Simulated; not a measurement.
**SiSn15O32: course of a relaxation**

Method: DFT PBE, scalar-relativistic, plane waves, PAW. Settings: 420 eV cutoff, 2×2×2 k-mesh, shifted by half a step, Gaussian smearing of 0.01 eV, no spin polarisation.

What was changed: Si on a Sn site (Wyckoff letter a), charge +0, atoms relaxed at the host's cell.

In a supercell of 48 atoms the defect feels its periodic images.

Spin polarisation was left out.

Command:

```bash
dft run input.yaml --threads 4 --pin off --max-ram 10240MiB --backend cpu --events-out ev --progress --plain --runs-dir out
```

Input:

```yaml
crystal:
  lattice:
    - [4.8265176369, 4.8283676022, 6.4763333159]
    - [4.8265176369, -4.8283676022, -6.4763333159]
    - [-4.8265176369, 4.8283676022, -6.4763333159]
  atoms:
    - { symbol: Si, position: [0.5, 0.875, 0.875] }
    - { symbol: Sn, position: [0.5, 0.625, 0.625] }
    - { symbol: Sn, position: [0.5, 0.375, 0.375] }
    - { symbol: Sn, position: [0.5, 0.125, 0.125] }
    - { symbol: Sn, position: [0.0, 0.375, 0.875] }
    - { symbol: Sn, position: [0.0, 0.125, 0.625] }
    - { symbol: Sn, position: [0.0, 0.875, 0.375] }
    - { symbol: Sn, position: [0.0, 0.625, 0.125] }
    - { symbol: Sn, position: [0.0, 0.25, 0.25] }
    - { symbol: Sn, position: [0.0, 0.0, 0.0] }
    - { symbol: Sn, position: [0.0, 0.75, 0.75] }
    - { symbol: Sn, position: [0.0, 0.5, 0.5] }
    - { symbol: Sn, position: [0.5, 0.75, 0.25] }
    - { symbol: Sn, position: [0.5, 0.5, 0.0] }
    - { symbol: Sn, position: [0.5, 0.25, 0.75] }
    - { symbol: Sn, position: [0.5, 0.0, 0.5] }
    - { symbol: O, position: [0.3065789386, 0.9032481238, 0.9033308148] }
    - { symbol: O, position: [0.3065789386, 0.6532481238, 0.6533308148] }
    - { symbol: O, position: [0.3065789386, 0.4032481238, 0.4033308148] }
    - { symbol: O, position: [0.3065789386, 0.1532481238, 0.1533308148] }
    - { symbol: O, position: [0.8065789386, 0.4032481238, 0.9033308148] }
    - { symbol: O, position: [0.8065789386, 0.1532481238, 0.6533308148] }
    - { symbol: O, position: [0.8065789386, 0.9032481238, 0.4033308148] }
    - { symbol: O, position: [0.8065789386, 0.6532481238, 0.1533308148] }
    - { symbol: O, position: [0.4999173089, 0.0282481238, 0.7216691852] }
    - { symbol: O, position: [0.4999173089, 0.7782481238, 0.4716691852] }
    - { symbol: O, position: [0.4999173089, 0.5282481238, 0.2216691852] }
    - { symbol: O, position: [0.4999173089, 0.2782481238, 0.9716691852] }
    - { symbol: O, position: [0.9999173089, 0.5282481238, 0.7216691852] }
    - { symbol: O, position: [0.9999173089, 0.2782481238, 0.4716691852] }
    - { symbol: O, position: [0.9999173089, 0.0282481238, 0.2216691852] }
    - { symbol: O, position: [0.9999173089, 0.7782481238, 0.9716691852] }
    - { symbol: O, position: [0.5000826911, 0.7217518762, 0.0283308148] }
    - { symbol: O, position: [0.5000826911, 0.4717518762, 0.7783308148] }
    - { symbol: O, position: [0.5000826911, 0.2217518762, 0.5283308148] }
    - { symbol: O, position: [0.5000826911, 0.9717518762, 0.2783308148] }
    - { symbol: O, position: [8.26911e-05, 0.2217518762, 0.0283308148] }
    - { symbol: O, position: [8.26911e-05, 0.9717518762, 0.7783308148] }
    - { symbol: O, position: [8.26911e-05, 0.7217518762, 0.5283308148] }
    - { symbol: O, position: [8.26911e-05, 0.4717518762, 0.2783308148] }
    - { symbol: O, position: [0.6934210614, 0.0967518762, 0.0966691852] }
    - { symbol: O, position: [0.6934210614, 0.8467518762, 0.8466691852] }
    - { symbol: O, position: [0.6934210614, 0.5967518762, 0.5966691852] }
    - { symbol: O, position: [0.6934210614, 0.3467518762, 0.3466691852] }
    - { symbol: O, position: [0.1934210614, 0.5967518762, 0.0966691852] }
    - { symbol: O, position: [0.1934210614, 0.3467518762, 0.8466691852] }
    - { symbol: O, position: [0.1934210614, 0.0967518762, 0.5966691852] }
    - { symbol: O, position: [0.1934210614, 0.8467518762, 0.3466691852] }
  host:
    lattice:
      - [4.8265176369, 0.0, 0.0]
      - [0.0, 4.8283676022, 0.0]
      - [0.0, 0.0, 3.238166658]
    atoms:
      - { symbol: Sn, position: [0.5, 0.5, 0.5] }
      - { symbol: Sn, position: [0.0, 0.0, 0.0] }
      - { symbol: O, position: [0.3064962475, 0.3066616297, 0.0] }
      - { symbol: O, position: [0.8064962475, 0.1933383703, 0.5] }
      - { symbol: O, position: [0.1935037525, 0.8066616297, 0.5] }
      - { symbol: O, position: [0.6935037525, 0.6933383703, 0.0] }
basis:
  ecutwfc: 420
  xc_grid: 2
kpoints:
  mp_grid: { grid: [2, 2, 2], shift: [0.5, 0.5, 0.5] }
hamiltonian:
  xc: pbe
scf:
  occupations: { method: gaussian, width: 0.01 }
output:
  forces: true
  stress: false
  eigenvalues: true
  charged_corrections:
    defect_position: [0.5, 0.875, 0.875]
    epsilon: [[14.0283, 0.0, 0.0], [0.0, 14.0284, 0.0], [0.0, 0.0, 10.8953]]
relax:
  adjacent_minimum: "off"
  f_tol: 0.025
  max_steps: 45
```

F is the free energy.

Steps:

| step | F − F(1) (eV) | largest force component (eV/Å) |
| --- | --- | --- |
| 1 | 0.0000 | 1.965 |
| 2 | -1.4657 | 1.013 |
| 3 | -1.7269 | 0.544 |
| 4 | -1.7632 | 0.193 |
| 5 | -1.8190 | 0.051 |
| 6 | -1.8204 | 0.021 |

Relaxed structure:

```
CELL_PARAMETERS angstrom
4.82652 4.82837 6.47633
4.82652 -4.82837 -6.47633
-4.82652 4.82837 -6.47633
ATOMIC_POSITIONS crystal
Si 0.50000 0.87500 0.87500
Sn 0.50000 0.63013 0.63013
Sn 0.50000 0.37500 0.37500
Sn 0.50000 0.11987 0.11987
Sn 0.00000 0.37500 0.87500
Sn 0.00000 0.12500 0.62500
Sn 0.00000 0.87500 0.37500
Sn 0.00000 0.62500 0.12500
Sn 0.99516 0.24609 0.24609
Sn 0.99516 0.99908 0.99907
Sn 0.00484 0.75092 0.75093
Sn 0.00484 0.50391 0.50391
Sn 0.50000 0.75493 0.24246
Sn 0.50000 0.50754 0.99507
Sn 0.50000 0.24246 0.75493
Sn 0.50000 0.99507 0.50754
O 0.32015 0.89437 0.89442
O 0.32015 0.67574 0.67578
O 0.30647 0.40498 0.40502
O 0.30647 0.15144 0.15148
O 0.80677 0.40035 0.90651
O 0.80677 0.15026 0.65642
O 0.80677 0.90647 0.40039
O 0.80677 0.65639 0.15031
O 0.49998 0.01455 0.73543
O 0.49995 0.77658 0.47032
O 0.49996 0.53335 0.21661
O 0.49995 0.27963 0.97337
O 0.99202 0.52369 0.71832
O 0.99997 0.27925 0.47072
O 0.00788 0.03163 0.22625
O 0.99997 0.77925 0.97072
O 0.50002 0.73545 0.01457
O 0.50005 0.47037 0.77663
O 0.50004 0.21665 0.53339
O 0.50005 0.97342 0.27968
O 0.00798 0.22631 0.03168
O 0.00003 0.97075 0.77928
O 0.99212 0.71837 0.52375
O 0.00003 0.47075 0.27928
O 0.67985 0.07426 0.07422
O 0.67985 0.85563 0.85558
O 0.69353 0.59856 0.59852
O 0.69353 0.34502 0.34498
O 0.19323 0.59974 0.09358
O 0.19323 0.34965 0.84349
O 0.19323 0.09361 0.59969
O 0.19323 0.84353 0.34961
```

The run converged. Time: 50 s on 4 threads of Intel(R) Xeon(R) 6975P-C (Granite Rapids) (shared host), peak memory 2.9 GiB.